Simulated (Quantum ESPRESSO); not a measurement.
## InTe: equation of state with PBE

The system is InTe.

```xyz
2
Lattice="3.8824 0.0000 0.0000 0.0000 3.8824 0.0000 0.0000 0.0000 3.8824" Properties=species:S:1:pos:R:3 pbc="T T T"
Te    1.9412    1.9412    1.9412
In    0.0000    0.0000    0.0000
```

The cell comes from a database or a generator and needn't be the stable form of this composition.

```yaml
Program: Quantum ESPRESSO 7.5
Task: equation of state
Functional: PBE
Potentials_or_basis: SSSP 1.3 efficiency PBE
Cutoff: 748 eV
Density_cutoff: 5987 eV
k_mesh: 7 × 7 × 7
Occupations: fermi-dirac, width 0.05 eV
Spin: no spin polarisation
```

| Property | Result |
| --- | --- |
| Equilibrium volume | 29.28 Å³/atom (rough: see the caveat) |
| Bulk modulus | 35 GPa (rough) |

Energy against volume, from the lowest point:
```tsv
volume (Å³/atom)	energy (meV/atom)
27.503	12.31
28.088	5.60
28.674	1.47
29.259	0.00
29.844	1.22
30.429	4.91
31.014	10.80
```

All runs of the series together: 2.4 min on 1 thread of Arm Neoverse V1, with other jobs on the host.

Caveat: the fit is doubtful: noisy points or a state that changes with volume. The run has no spin-orbit coupling, so splittings on Te are missing.
